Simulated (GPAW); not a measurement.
Runs of GPAW 26.7.0 on AgPt3. The structure is cubic, space group Pm-3m (No. 221). The conventional cell has a = 3.900 Å, b = 3.900 Å, c = 3.900 Å, α = 90.00°, β = 90.00°, γ = 90.00°. Pt (site symmetry 4/mmm) is surrounded by 8 Pt at 2.76 Å and 4 Ag at 2.76 Å. Around Ag (site symmetry m-3m) lie 12 Pt at 2.76 Å. 

```csv
level,gap on the mesh (eV),pressure (GPa),relaxed volume (Å³/atom)
PBEsol+D3(BJ),none,0.0,-
PBEsol+D3,none,0.2,14.83
PBEsol+D3(BJ)+ATM,none,0.0,14.96
PBEsol+D4,none,0.1,(a)
PBEsol,none,0.0,15.29
```

Alike in all rows: task relaxation of cell and atoms; potentials or basis PAW data sets generated in the run's folder for this functional, pw; no spin polarisation; cell relaxed; k mesh 6 × 6 × 6; cutoff (eV) 600; smearing fermi-dirac 0.05 eV.

Fill in the values left out.

(a) 15.03.

Caveats: the real-space grid changes only in steps as the cell moves; pairwise dispersion overbinds metals, which lowers pressure and volume (some runs); the relaxation stopped at its first step, so nothing moved (some runs).

A k mesh can miss the band edges, and the runs leave out spin-orbit coupling on Ag, Pt.

A gap of «none» marks a metal or a gap under the smearing width.

Timing: 5 timed runs behind this (inputs of 4 atoms) needed 68 s to 3.2 min of wall time each (median 2.4 min), on one thread of Arm Neoverse V1. Among them: PBEsol+D3(BJ) cell relaxation, 68 s; PBEsol+D3 cell relaxation, 97 s; PBEsol+D4 cell relaxation, 2.5 min; PBEsol cell relaxation, 3.2 min. This isn't a like-for-like benchmark. The hosts were shared with other jobs.
